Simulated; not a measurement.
## Time against size: PBE, supercells of HfO2, on 1 × GB200

The runs below are of the program on a node with four NVIDIA GB200 cards and 144 Grace (Neoverse V2) cores, one at a time and with no other job on the machine; times are wall-clock times from launch to exit. Times and memory are rounded to two significant figures, and ratios are formed from the unrounded values. A row is a single run, so small differences between rows aren't established. System services beside the runs took up to 5 cores (rounded up). Precision is the program's default, which can work at lower precision in parts of a run. Card memory is the largest of readings taken every 0.4 s, so short peaks can be missed, and it isn't given for runs under about 3 s. It shows what a run took, which needn't be the least that it can run in: the program holds more work at once where threads and free memory allow.

The smallest member is HfO2 (P2_1/c), atoms displaced at random by about 0.04 Å along each cell vector. Its input:

```yaml
crystal:
  lattice:
    - [5.094175, 0.000000, 0.000000]
    - [0.000000, 5.150645, 0.000000]
    - [-0.876169, 0.000000, 5.202953]
  atoms:
    - { symbol: Hf, position: [0.294496, 0.452917, 0.710901] }
    - { symbol: Hf, position: [0.725015, 0.964551, 0.781463] }
    - { symbol: Hf, position: [0.720607, 0.536099, 0.283946] }
    - { symbol: Hf, position: [0.269510, 0.037955, 0.205733] }
    - { symbol: O, position: [0.440878, 0.745803, 0.974427] }
    - { symbol: O, position: [0.526892, 0.251773, 0.518451] }
    - { symbol: O, position: [0.546165, 0.259558, 0.023165] }
    - { symbol: O, position: [0.448413, 0.750838, 0.480031] }
    - { symbol: O, position: [0.056289, 0.341969, 0.336659] }
    - { symbol: O, position: [0.930017, 0.830908, 0.155407] }
    - { symbol: O, position: [0.929703, 0.672991, 0.626192] }
    - { symbol: O, position: [0.066525, 0.166993, 0.841980] }
kpoints:
  mp_grid: { grid: [1, 1, 1] }
hamiltonian:
  xc: pbe
  pseudopotentials: { paw: { folder: soft_1 } }
scf:
  occupations: { method: fixed }
output: { forces: true }
```

The program chose a cutoff of 420 eV. The folder soft_1 holds one of the program's own sets of PAW files, generated with PBE and used with every functional where the input names it.

Command, without the flags for output files and display:

```bash
dft run input.yaml --backend cuda --devices 1
```

| atoms | electrons | k mesh | k points | plane waves | dense FFT grid | bands at the start | SCF iterations | threads | wall time | SCF clock | outside it | host memory (GiB) | fullest card (GiB) |
| --- | --- | --- | --- | --- | --- | --- | --- | --- | --- | --- | --- | --- | --- |
| 12 | 152 | 1×1×1 | 1 | 2677 | 36×36×36 | 92 | 12 | 72 | 1.0 s | 0.14 s | 0.87 s | 1.4 |  |
| 24 | 304 | 1×1×1 | 1 | 5353 | 72×36×36 | 183 | 12 | 72 | 1.0 s | 0.17 s | 0.86 s | 1.4 |  |
| 48 | 608 | 1×1×1 | 1 | 10683 | 72×72×36 | 365 | 12 | 72 | 1.2 s | 0.26 s | 0.92 s | 1.6 |  |
| 144 | 1824 | 1×1×1 | 1 | 32061 | 108×72×72 | 1095 | 12 | 72 | 1.6 s | 0.64 s | 1.0 s | 1.9 |  |
| 216 | 2736 | 1×1×1 | 1 | 48105 | 108×108×72 | 1642 | 12 | 72 | 2.2 s | 1.1 s | 1.0 s | 2.1 |  |
| 324 | 4104 | 1×1×1 | 1 | 72085 | 108×108×108 | 2463 | 13 | 72 | 3.7 s | 2.5 s | 1.3 s | 2.3 | 19 |

The SCF clock is the program's own. It runs from the start of the first SCF loop to the final result and holds forces, stress, later SCFs and response steps. Outside it lie start-up, exit and the set-up ahead of the first loop, which depends on the cell and the method.

Runs at Γ alone can use real arithmetic, which is cheaper than at other k points.

One k point is too coarse a mesh for the properties of small cells; the series shows cost alone.

Of the smallest member's 1.0 s, 0.87 s lies outside the SCF clock, so the wall time grows less with size than the clocked work: from 12 to 324 atoms the wall time changes by a factor of 3.7, and the time on the SCF clock by 17. The smallest member has under 2 s on the SCF clock, so these factors are rough.

**Question.** How long does the member with 576 atoms take (1×1×1 mesh, 1 k point, 128123 plane waves, 4378 bands)?

**Answer.** 10 s, in 13 SCF iterations, with 3.0 GiB of host memory and 50 GiB on the fullest card. Of the wall time 9.1 s is on the SCF clock and 1.2 s outside.
